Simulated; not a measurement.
## What DFT gives for CsBrF$_{6}$

```xyz
8
Lattice="5.2604 0.0000 0.0000 -0.5956 5.2265 0.0000 -0.5956 -0.6673 5.1838" Properties=species:S:1:pos:R:3 pbc="T T T"
F    -0.4919    3.7578    3.6504
F     3.1762   -0.1332    4.1931
F     3.7894    3.6286    0.4033
F     4.5611    0.8014    1.5334
F     0.8930    4.6924    0.9906
F     0.2798    0.9306    4.7805
Cs    2.0346    2.2796    2.5919
Br    0.0000    0.0000    0.0000
```

Single point with PBE, no spin polarisation. Cutoff 420 eV, PAW datasets, 5×5×5 Γ-centred k mesh, fermi-dirac filling (width 0.1 eV).

- Forces: The largest is on F2 (and as large on other atoms): 0.67 eV/Å, components (-0.53, 0.19, -0.36). It makes 180° with the line to a nearest neighbour, Br8 at 1.87 Å, pointing away from it.
- Charges: Bader charges in e: Cs +0.95, Br +2.39, F -0.56. In the mean Br gives up most and F takes most.
- Electronic structure: The gap on the k mesh is 4.22 eV; the mesh may miss the band edges, so the true gap of this level can be smaller.
- Stress: The pressure is 4.3 GPa (compression positive), so with the atoms held at these fractions the cell would first expand.

Origin: a database entry at a rescaled volume. Caveats: an odd or shifted mesh can miss the band edges, so this level's true gap may be smaller.

Run time, from a saved density: 45 s on 1 thread of Intel(R) Xeon(R) 6975P-C (Granite Rapids) (shared host), peak memory 0.51 GiB. The time holds forces, stress, Bader, DOS, ELF.
